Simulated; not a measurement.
Bi2Te2Se: a prediction, then the measurements

Method: DFT PBE, scalar-relativistic, plane waves, PAW.

Settings: cutoff 420 eV, Γ-centred mesh 12×12×12 on the computed 5-atom cell, Gaussian smearing of 0.02 eV; no spin polarisation.

Relaxed structure:

```cif
data_structure
_symmetry_space_group_name_H-M 'R-3m:H'
_symmetry_Int_Tables_number 166
_cell_length_a 4.3504
_cell_length_b 4.3504
_cell_length_c 31.9113
_cell_angle_alpha 90.000
_cell_angle_beta 90.000
_cell_angle_gamma 120.000
_cell_volume 523.04
loop_
_atom_site_label
_atom_site_type_symbol
_atom_site_symmetry_multiplicity
_atom_site_Wyckoff_symbol
_atom_site_fract_x
_atom_site_fract_y
_atom_site_fract_z
_atom_site_occupancy
Bi1 Bi 6 c 0.66667 0.33333 0.94157 1
Te1 Te 6 c 0.33333 0.66667 0.88627 1
Se1 Se 3 a 0.00000 0.00000 0.00000 1
```

```json
{
 "Space group": "R-3m (No. 166)",
 "Volume per atom": "34.87 Å³",
 "Formation energy from the elements' standard states (uncorrected)": "-0.306 eV/atom",
 "Kohn–Sham band gap": "0.47 eV",
 "Orbital (Löwdin) character of the top 1 eV of the valence band": "Te 5p 58 %, Se 4p 30 %",
 "Orbital (Löwdin) character of the lowest 1 eV of the conduction band": "Bi 6p 57 %, Te 5p 30 %",
 "Bader charge by site (e)": "Bi (2 in the cell) 0.82, Te (2 in the cell) -0.41, Se (1 in the cell) -0.82"
}
```

Spin-orbit coupling is left out, which matters for the bands of heavy elements. The cell holds layers, chains or molecules and no dispersion correction was added, so their binding is poorly described.

**Against measurements.**

A measured lattice constant a of Bi2Te2Se is 4.3067 Å (300 K; powder; “Low carrier concentration crystals of the topological insulator Bi2Te2Se”, 2011, arxiv:1112.1648); the calculated 4.350 Å exceeds it by 1.0 %. Against the measured lattice constant c of Bi2Te2Se, 30.0509 Å (300 K; powder; “Low carrier concentration crystals of the topological insulator Bi2Te2Se”, 2011, arxiv:1112.1648), the calculated 31.911 Å is off by +6.2 %. The calculation is for 0 K without zero-point motion.

It was relaxed from a Materials Project cell. Kohn–Sham gaps at this level usually fall short of measured ones. Löwdin shares on free-atom orbitals overweight diffuse shells in the empty bands.

Wall times with 5 atoms in the input, where recorded: PBE single point, 6.9 min; PBE cell relaxation, 8.2 min. They ran on one thread of Arm Neoverse V1. Launch command: `dft run input.yaml --threads 1 --pin off --max-ram 2560MiB --backend cpu --events-out ev --progress --plain --runs-dir out`. The times give a sense of scale, and aren't a controlled comparison. The hosts were shared, so the times are rough. The program was a development build.
